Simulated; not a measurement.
An elastic constant from a strain scan in VN

Theory: DFT PBE, scalar-relativistic, plane waves, PAW. Cutoff 420 eV, Γ-centred 26×26×26 k-points, Gaussian smearing of 0.15 eV. No spin polarisation. Energies are free energies at this smearing, counted from the undisturbed cell; pressure is positive in compression.

Zero of the scan (relaxed at this level; with this scan's settings it stands at 0.1 GPa):

```
V N
1.0
     0.00000    2.05829    2.05829
     2.05829    0.00000    2.05829
     2.05829    2.05829    0.00000
V N
1 1
Direct
  0.00000 0.00000 0.00000
  0.50000 0.50000 0.50000
```

The cell is strained by ε times the Voigt pattern (0, 1, 0, 0, 0, 0) (xx, yy, zz, yz, xz, xy; engineering shear) with fractional coordinates fixed. The cell holds 2 atoms in V0 = 17.44 Å³. The stress column is τ = (1/V0) dE/dε, got from the stress tensor σ (compression positive) at each point as −det(1 + εP) σ : P(1 + εP)⁻¹, with P the pattern as a tensor.

| ε | ΔE (meV/atom) | τ (GPa) |
| --- | --- | --- |
| -0.0200 | 7.356 | -14.016 |
| -0.0100 | 1.782 | -6.611 |
| 0.0000 | 0.000 | -0.070 |
| 0.0050 | 0.393 | 2.899 |
| 0.0150 | 3.468 | 8.276 |
| 0.0200 | ? | ? |

Which combination of elastic constants does this scan measure, and how large is it?

For small ε, τ = τ0 + Kε with K = pᵀCp, which for this pattern is C11 in the cubic axes. The parabola through τ at ε = -0.0100, 0 and 0.0050 has slope K = 614 GPa at zero. The energies per cell, E = NΔE, of the same two points give K = 2[E(ε₊)/ε₊ − E(ε₋)/ε₋]/[(ε₊ − ε₋)V0] = 629 GPa, in agreement.

Predict the withheld row at ε = 0.0200 from the harmonic law, and compare.

ΔE = V0(τ0 ε + Kε²/2)/N = 6.607 meV/atom and τ = 12.21 GPa. The calculation gives 6.056 meV/atom and 10.70 GPa: the energy lies 8 % below the harmonic value, as bonds soften when stretched.

In a metal these slopes depend on the k mesh and the smearing.

Cost: 6 runs of about 2.2 core-minutes in all, on Intel Xeon Platinum 8488C (Sapphire Rapids) (shared hosts).